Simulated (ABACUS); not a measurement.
Runs of ABACUS 3.10.1 on BN. The structure is trigonal, space group R3m (No. 160). The conventional cell has a = 2.502 Å, b = 2.502 Å, c = 10.119 Å, α = 90.00°, β = 90.00°, γ = 120.00°. N (site symmetry 3m) is surrounded by 3 B at 1.44 Å. Around B (site symmetry 3m) lie 3 N at 1.44 Å. The cell is a database's computed one.

```tsv
task	level	potentials or basis	cell	k mesh	cutoff (eV)	max steps of the relaxation	force threshold	optimiser	stress threshold	SCF threshold on the density	mesh quality	gap on the mesh (eV)	pressure (GPa)	largest force (eV/Å)
relaxation of cell and atoms	LDA	PseudoDojo NC SR 0.4.1 LDA stringent, DZP LCAO (the cutoffs set its grid)	relaxed	11 × 11 × 11	1361	60	0.02 eV/Å	cg	1 kbar	1e-07	not flagged	-	0.0	0.01
single point	BLYP	SSSP 1.3 efficiency PBE, plane waves	as given	10 × 10 × 10	748	-	-	-	-	1e-08	not flagged	(b)	6.2	-
single point	PW91	GBRV ultrasoft 1.5 PBE, plane waves	as given	10 × 10 × 10	544	-	-	-	-	1e-08	not flagged	4.25	(a)	-
single point	TASK	SG15 ONCV 1.2 PBE, plane waves	as given	8 × 8 × 8	1320	-	-	-	-	1e-08	not flagged	6.78	123.5	0.04
single point	LDA	PseudoDojo NC SR 0.4.1 LDA stringent, DZP LCAO (the cutoffs set its grid)	as given	11 × 11 × 11	1361	-	-	-	-	1e-07	not flagged	4.13	-1.9	0.01
```

Alike in all rows: no spin polarisation; smearing fermi-dirac 0.05 eV.

**Question.** Estimate the missing entries.

**Answer.** (a) 3.0; (b) 4.32.

Caveats: the potentials were made for another functional, which shifts forces and pressure (some runs); the atomic orbitals were generated for these runs and aren't a published set (some runs); the basis of atomic orbitals isn't converged, which shifts pressures, moduli and gaps (some runs); the pressure on the cell as given is tens of GPa (some runs); an odd mesh through Γ misses points on the zone boundary, where band edges often lie (some runs).

Wall-clock times with 2 atoms in the input: LDA band structure, 5.4 s; PW91 band structure, 6.6 s; BLYP band structure, 10 s; TASK band structure, 1.7 min; LDA cell relaxation, 1.8 min. They ran on 4 MPI ranks of various Intel Xeon processors. Launch command of the longest: `OMP_NUM_THREADS=1 mpirun -np 4 abacus > log`. Each time covers all that its run computed. The hosts were shared with other jobs, which can slow a run.
